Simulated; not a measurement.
ZrPbO3 (Pm-3m), random displacements

The calculation used an electronic-structure code, DFT r2SCAN, scalar-relativistic, plane waves, PAW. Settings: plane waves to 500 eV, k-mesh 6×6×6 (Γ-centred), Gaussian smearing 0.05 eV. Spin–orbit coupling is left out, which matters for the heavy elements here. No spin polarisation. Energies are free energies at this smearing, counted from the undisturbed cell; pressure is positive in compression.

The starting cell (as given, not relaxed at this level, and it needn't be the usual structure):

```xyz
5
Lattice="4.2089 0.0000 0.0000 0.0000 4.2089 0.0000 0.0000 0.0000 4.2089" Properties=species:S:1:pos:R:3 pbc="T T T"
Zr    0.0000    0.0000    0.0000
Pb    2.1045    2.1045    2.1045
O     2.1045    0.0000    0.0000
O     0.0000    0.0000    2.1045
O     0.0000    2.1045    0.0000
```

The atoms are displaced (Å, in the unstrained cell):

```csv
atom,ux,uy,uz
Zr1,-0.097,0.221,-0.359
Pb2,0.200,-0.173,0.019
O3,-0.038,-0.103,0.196
O4,-0.146,-0.155,0.130
O5,0.082,0.211,0.015
```

Strain (Voigt, engineering shear): (0.0152, -0.0070, -0.0090, -0.0067, 0.0074, -0.0226).

Question: What are the energy change, the stress and the forces?

Answer: ΔE = 555.1 meV/atom; stress (xx, yy, zz, yz, xz, xy; compression positive) (-5.13, -1.60, 33.24, 6.05, 2.40, -0.59) GPa; gap on the mesh 2.01 eV.
| atom | Fx (eV/Å) | Fy | Fz |
| --- | --- | --- | --- |
| Zr1 | 1.41 | 0.36 | 13.58 |
| Pb2 | -0.45 | 1.16 | -1.49 |
| O3 | 0.25 | 1.43 | -0.60 |
| O4 | -0.52 | -1.12 | -11.17 |
| O5 | -0.70 | -1.83 | -0.32 |

Symmetry holds off the tilts and polar distortions that many cubic perovskites undergo.

Cost: 1 run of about 0.35 core-minutes, on Intel Xeon 6975P-C (Granite Rapids) (shared hosts).